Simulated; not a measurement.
# Computed properties of KHg₂

```xyz
6
Lattice="-2.5800 4.0500 4.3850 2.5800 -4.0500 4.3850 2.5800 4.0500 -4.3850" Properties=species:S:1:pos:R:3 pbc="T T T"
K     2.5800    2.0250    0.4122
K     0.0000    2.0250    3.9728
Hg    2.5800    3.5640   -2.9555
Hg    0.0000    4.5360    1.4295
Hg    2.5800   -0.4860    2.9555
Hg    0.0000    0.4860    7.3405
```

Atoms are numbered in the order listed.

The cell is COD entry 2310180, as deposited and not checked against the literature; nothing was relaxed.

Spin–orbit coupling is left out, though it moves levels of the heavy atoms by tenths of an eV or more.

All numbers are computed: DFT, PBE, all-electron LAPW, scalar-relativistic; DFT, PBE, PAW with the program's default frozen-core files, scalar-relativistic.

For LAPW: a Γ-centred 5×7×7 k mesh, Fermi–Dirac smearing of 0.05 eV, basis error target 1 meV/atom, no spin polarisation; this mesh doesn't keep the crystal's whole symmetry, which leaves small spurious terms. PAW takes a cutoff of 420 eV at this cell. The runs share mesh, smearing and spin set-up. Values come from LAPW unless marked.

```yaml
Pressure_at_this_cell: 2.10 GPa
Band_gap: "none: bands cross the Fermi level, a metal"
Stress_xx_yy_zz_compression_positive: 2.41, 1.63, 2.26 GPa
Largest_force: 0.101 eV/Å on K1
Density_of_states_at_the_Fermi_level_0.2_eV_bin: 3.24 states/eV per cell
Löwdin_charges_with_1.27_e_of_the_cell_spilling_out_of_the_atomic_basis_so_their_sizes_and_signs_hang_on_that_basis: K1 0.08, Hg3 0.28 e
Bader_charges_from_the_PAW_run: K1 +0.73, Hg3 -0.36 e
Volume_per_atom: 30.55 Å³
```

Time and hardware: of two timed runs behind this (inputs of 6 atoms), the shorter took 69 s of wall time and the longer 4.7 min, on 2 threads (processor not recorded). The program was a development build.
